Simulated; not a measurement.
## Cu2O with Ni replacing Cu: field gradients at two levels of theory

Cell: a supercell of Cu2O (cuprite type, Pn-3m) built from a structure deposited in the COD, with the ions relaxed around the defect (PBE).

```
CELL_PARAMETERS angstrom
8.52000 0.00000 0.00000
0.00000 8.52000 0.00000
0.00000 0.00000 8.52000
ATOMIC_POSITIONS crystal
Ni 0.12500 0.12500 0.12500
Cu 0.12500 0.12500 0.62500
Cu 0.12500 0.62500 0.12500
Cu 0.12500 0.62500 0.62500
Cu 0.62500 0.12500 0.12500
Cu 0.62500 0.12500 0.62500
Cu 0.62500 0.62500 0.12500
Cu 0.62500 0.62500 0.62500
Cu 0.12467 0.37399 0.37399
Cu 0.12500 0.36884 0.88116
Cu 0.12500 0.88116 0.36884
Cu 0.12533 0.87601 0.87601
Cu 0.62491 0.37463 0.37463
Cu 0.62500 0.37534 0.87466
Cu 0.62500 0.87466 0.37534
Cu 0.62509 0.87537 0.87537
Cu 0.37399 0.37399 0.12467
Cu 0.37463 0.37463 0.62491
Cu 0.36884 0.88116 0.12500
Cu 0.37534 0.87466 0.62500
Cu 0.88116 0.36884 0.12500
Cu 0.87466 0.37534 0.62500
Cu 0.87601 0.87601 0.12533
Cu 0.87537 0.87537 0.62509
Cu 0.37399 0.12467 0.37399
Cu 0.36884 0.12500 0.88116
Cu 0.37463 0.62491 0.37463
Cu 0.37534 0.62500 0.87466
Cu 0.88116 0.12500 0.36884
Cu 0.87601 0.12533 0.87601
Cu 0.87466 0.62500 0.37534
Cu 0.87537 0.62509 0.87537
O 0.00113 0.00113 0.00113
O 0.00040 0.00040 0.49966
O 0.00040 0.49966 0.00040
O 0.00029 0.49970 0.49970
O 0.49966 0.00040 0.00040
O 0.49970 0.00029 0.49970
O 0.49970 0.49970 0.00029
O 0.49972 0.49972 0.49972
O 0.24887 0.24887 0.24887
O 0.24960 0.24960 0.75034
O 0.24960 0.75034 0.24960
O 0.24971 0.75030 0.75030
O 0.75034 0.24960 0.24960
O 0.75030 0.24971 0.75030
O 0.75030 0.75030 0.24971
O 0.75028 0.75028 0.75028
```

Atom numbers follow the list; atoms alike are taken as one site, whose name carries the number of the first.

First run. All values are calculated (DFT, PBE, plane waves and PAW, scalar-relativistic, collinear spin, 420 eV cutoff, Γ-centred 2×2×2 k-points, Fermi–Dirac smearing 0.01 eV, cell charge +1), not measured. Start moments as typed (μB): 2 on each Ni, none on the rest.

| site | atom | V_zz (10²¹ V/m²) | η | m (μB) |
| --- | --- | --- | --- | --- |
| Ni | 1 | 6.73 | 0.00 | 0.58 |
| Cu2 | 2 | -5.19 | 0.14 | 0.01 |
| Cu4 | 4 | -5.10 | 0.05 | 0.00 |
| Cu8 | 8 | -5.11 | 0.00 | -0.01 |
| Cu9 | 9 | -4.62 | 0.01 | 0.02 |
| Cu10 | 10 | -4.66 | 0.12 | 0.05 |
| Cu13 | 13 | -4.93 | 0.08 | 0.01 |
| Cu14 | 14 | -5.00 | 0.04 | 0.00 |
| O33 | 33 | -0.60 | 0.00 | 0.03 |
| O34 | 34 | 1.10 | 0.35 | 0.01 |
| O36 | 36 | -0.078 | 0.47 | 0.00 |
| O40 | 40 | -0.014 | 0.00 | 0.00 |

Second run. The same atoms and settings, except that a Hubbard term is added (U = 6.0 eV on Ni d).

(1) What does the second run give?

## Answers

(1) 

```json
{"site": "Ni", "atom": "1", "V_zz": "9.32", "η": "0.00", "change of V_zz": "+2.59", "m (μB)": "0.70"}
{"site": "Cu2", "atom": "2", "V_zz": "-5.19", "η": "0.06", "change of V_zz": "0.00", "m (μB)": "0.00"}
{"site": "Cu4", "atom": "4", "V_zz": "-4.95", "η": "0.03", "change of V_zz": "+0.15", "m (μB)": "0.00"}
{"site": "Cu8", "atom": "8", "V_zz": "-4.83", "η": "0.00", "change of V_zz": "+0.28", "m (μB)": "0.01"}
{"site": "Cu9", "atom": "9", "V_zz": "-4.97", "η": "0.01", "change of V_zz": "-0.35", "m (μB)": "0.01"}
{"site": "Cu10", "atom": "10", "V_zz": "-4.67", "η": "0.15", "change of V_zz": "-0.01", "m (μB)": "0.03"}
{"site": "Cu13", "atom": "13", "V_zz": "-4.91", "η": "0.01", "change of V_zz": "+0.02", "m (μB)": "0.01"}
{"site": "Cu14", "atom": "14", "V_zz": "-4.91", "η": "0.02", "change of V_zz": "+0.09", "m (μB)": "0.00"}
{"site": "O33", "atom": "33", "V_zz": "-1.77", "η": "0.00", "change of V_zz": "-1.17", "m (μB)": "-0.02"}
{"site": "O34", "atom": "34", "V_zz": "0.97", "η": "0.47", "change of V_zz": "-0.13", "m (μB)": "0.01"}
{"site": "O36", "atom": "36", "V_zz": "0.040", "η": "0.75", "change of V_zz": "+0.12", "m (μB)": "0.00"}
{"site": "O40", "atom": "40", "V_zz": "0.042", "η": "0.00", "change of V_zz": "+0.06", "m (μB)": "0.00"}
```

The largest change of V_zz is on Ni, from 6.73 to 9.32. In per cent, |V_zz| changes by +38 on Ni, -5 to +8 on Cu (all sites that start above 2). V_zz changes sign on O36 (axis turned by 14°).

The defect repeats with the cell of 48 atoms, so it feels its images: sites between two images don't show the values beside a lone defect, and zeros or small values of η there can come from the images' arrangement. Cu carries a gradient in the pure host already, so the values there aren't the defect's effect alone. The relaxation keeps the site symmetry -3m of the start, so the impurity can't leave its site, and an angle of 180° at it is imposed, not found; a distortion that would localise the partly filled state isn't explored. A uniform background compensates the cell's charge. The defect cell has no gap above 0.1 eV on its mesh, so the values can hang on the smearing and the k-mesh. Semilocal functionals underestimate gradients at Cu(I) with two or three neighbours, in Cu₂O by a fifth to nearly a half. With these PAW files V_zz is typically within 2 to 3 % of all-electron values, but misses above 10 % occur on Ni. The run lost most of its start moments on Ni; a state with other moments may lie lower.

Time and hardware: of two timed runs behind this (inputs of 48 atoms), the shorter took 6.1 min of wall time and the longer 10 min, on 4 threads of Arm Neoverse V2. Launch command: `dft run input.yaml --threads 4 --pin off --max-ram 10240MiB --backend cpu --events-out ev --progress --plain --runs-dir out`. The machines were shared, so the times are rough. The program was a development build.
